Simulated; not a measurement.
# Run, Rb$_{2}$PdCl$_{6}$

The input, for the program (plane waves, PAW):

```yaml
crystal:
  lattice:
    - [0.0, 5.066871, 5.066871]
    - [5.066871, 0.0, 5.066871]
    - [5.066871, 5.066871, 0.0]
  atoms:
    - { symbol: Pd, position: [0.0, 0.0, 0.0] }
    - { symbol: Rb, position: [0.25, 0.25, 0.25] }
    - { symbol: Rb, position: [0.75, 0.75, 0.75] }
    - { symbol: Cl, position: [0.76, 0.24, 0.24] }
    - { symbol: Cl, position: [0.24, 0.76, 0.24] }
    - { symbol: Cl, position: [0.24, 0.76, 0.76] }
    - { symbol: Cl, position: [0.76, 0.24, 0.76] }
    - { symbol: Cl, position: [0.24, 0.24, 0.76] }
    - { symbol: Cl, position: [0.76, 0.76, 0.24] }
  symmetry: { tolerance: 0.0003 }
kpoints:
  mp_grid: { grid: [6, 6, 6], shift: [0, 0, 0] }
  band_path:
    path:
      - [0.0, 0.0, 0.0]
      - [0.5, 0.0, 0.5]
      - [0.625, 0.25, 0.625]
      - [0.375, 0.375, 0.75]
      - [0.0, 0.0, 0.0]
      - [0.5, 0.5, 0.5]
      - [0.5, 0.25, 0.75]
      - [0.5, 0.0, 0.5]
    npoints: 8
magnetization:
  spin_polarized: false
scf:
  occupations: { method: fermi_dirac }
  lower_state_search: "off"
  max_iter: 200
hamiltonian:
  pseudopotentials: { kind: paw }
  xc: pbe
basis:
  ecutwfc: 420
  fft_grid_basis: typed
output:
  forces: true
  stress: true
  eigenvalues: true
  bader: true
  populations: true
  elf: true
  write_potential: true
  volumetric_format: npy
  dos:
    e_range: [-12, 8]
    de: 0.05
    projected: { site_lists: { Cl: [Cl], Pd: [Pd], Rb: [Rb] } }
checkpoint:
  read: saved_state
```

The saved state is an earlier solution for the same cell, perhaps on another mesh. 

Excerpt of what it printed:

```
SCF iter   1: F=—  Δρ=4.38e-4  dr2=1.04e-3  defer=1
SCF iter   2: F=—  Δρ=4.12e-4  dr2=6.19e-4  defer=1
SCF iter   3: F=—  Δρ=1.14e-4  dr2=8.30e-5  defer=1
SCF iter   4: F=—  Δρ=3.87e-5  dr2=1.15e-5  defer=1
SCF iter   5: F=—  Δρ=9.53e-6  dr2=3.51e-7  defer=1
SCF iter   6: F=-19995.0208 eV  Δρ=2.07e-6  dr2=1.83e-8
Free energy (F): -19995.0208 eV
Harris-Foulkes:  -19995.0208 eV  (|F-HF|=1.50e-8)
Internal energy: -19995.0137 eV  (E = F + TS)
E sigma→0 (E₀):  -19995.0172 eV
Entropy (-TS):   -0.0071 eV (-0.789 meV/atom)
Fermi energy:    2.6488 eV
--- Forces (eV/Å), atoms counted from 1 ---
  atom   1  Pd     0.0000     0.0000     0.0000
  atom   2  Rb     0.0000     0.0000     0.0000
  atom   3  Rb     0.0000     0.0000     0.0000
  atom   4  Cl    -0.8020     0.0000     0.0000
  atom   5  Cl     0.0000    -0.8020     0.0000
  atom   6  Cl     0.8020     0.0000     0.0000
  atom   7  Cl     0.0000     0.8020     0.0000
  atom   8  Cl     0.0000     0.0000    -0.8020
  atom   9  Cl     0.0000     0.0000     0.8020
--- Stress (GPa, compression-positive) ---
       -1.8993       0.0000       0.0000
        0.0000      -1.8993       0.0000
        0.0000       0.0000      -1.8993
  P = ⅓ Tr σ = -1.8993 GPa (-18.993 kbar)
--- Löwdin populations: 9 sites ---
  site symbol       q [e]
     0     Pd     16.5751
     1     Rb      8.2639
     2     Rb      8.2639
     3     Cl      7.4216
     4     Cl      7.4216
     5     Cl      7.4216
     6     Cl      7.4216
     7     Cl      7.4216
     8     Cl      7.4216
  spilling = 0.0047 (of n_electrons = 78.0000)
```

Origin: a database entry at a rescaled volume.

Time and hardware: the run behind this (9 atoms in its input) took 48 s of wall time on one thread (processor not recorded). The program was a development build.
